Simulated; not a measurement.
**Field gradients of SrLiGaF6 from run to run**

Cell of run 1: a Materials Project structure (computed, not necessarily an observed phase), atoms as given.

```cif
data_SrLiGaF6
_symmetry_space_group_name_H-M 'P-31c'
_symmetry_Int_Tables_number 163
_cell_length_a 5.2319
_cell_length_b 5.2319
_cell_length_c 10.4680
_cell_angle_alpha 90.000
_cell_angle_beta 90.000
_cell_angle_gamma 120.000
loop_
_atom_site_label
_atom_site_type_symbol
_atom_site_symmetry_multiplicity
_atom_site_Wyckoff_symbol
_atom_site_fract_x
_atom_site_fract_y
_atom_site_fract_z
Li Li 2 d 0.3333 0.6667 0.7500
Sr Sr 2 b 0.0000 0.0000 0.5000
Ga Ga 2 c 0.6667 0.3333 0.7500
F F 12 i 0.6411 0.0189 0.6453
```

One atom of each set is listed.

All runs are DFT with the program (plane waves and PAW, scalar-relativistic unless spin–orbit coupling is named, Γ-centred meshes, Fermi–Dirac smearing where given) in this cell.

Run 1: PBE, atoms as given; 420 eV, 5×5×3 k-points, smearing 0.02 eV.
Run 2: r2SCAN, atoms as given; 500 eV, 5×5×3 k-points, smearing 0.02 eV.
Run 3: PBE with spin–orbit coupling, atoms as given; 420 eV, 5×5×3 k-points, smearing 0.02 eV.

```json
{"run": "1", "Sr V_zz (η)": "-3.09 (0.00)", "Ga V_zz (η)": "0.25 (0.00)", "F V_zz (η)": "8.64 (0.28)"}
{"run": "2", "Sr V_zz (η)": "-3.19 (0.00)", "Ga V_zz (η)": "0.26 (0.00)", "F V_zz (η)": "8.38 (0.25)"}
{"run": "3", "Sr V_zz (η)": "?", "Ga V_zz (η)": "?", "F V_zz (η)": "?"}
```

V_zz in 10²¹ V/m²; 3 of the 4 sets of like atoms are followed.

Task: Estimate the row of run 3.

Result: Sr: -3.09 (0.00); Ga: 0.25 (0.00); F: 8.64 (0.28). It lies nearest to run 1, from whose tensors on these sites it differs by 0.00 at most (largest principal value of the difference). Taken one at a time, the functional (r2SCAN with its higher cutoff) moves the tensors on these sites by up to 0.34 (largest principal value of the change, on F), spin–orbit coupling by 0.00.

In run 2 the atoms aren't at the calculated equilibrium (largest force 0.40 eV/Å).

Cost: 3 timed runs behind this (inputs of 18 atoms) needed 26 s to 3.1 min of wall time each, on one thread of Intel Xeon Platinum 8259CL (Skylake/Cascade Lake). Launch command: `dft run input.yaml --threads 1 --pin off --max-ram 2560MiB --backend cpu --events-out ev --progress --plain --runs-dir out`. The hosts were shared, and the program was a development build.
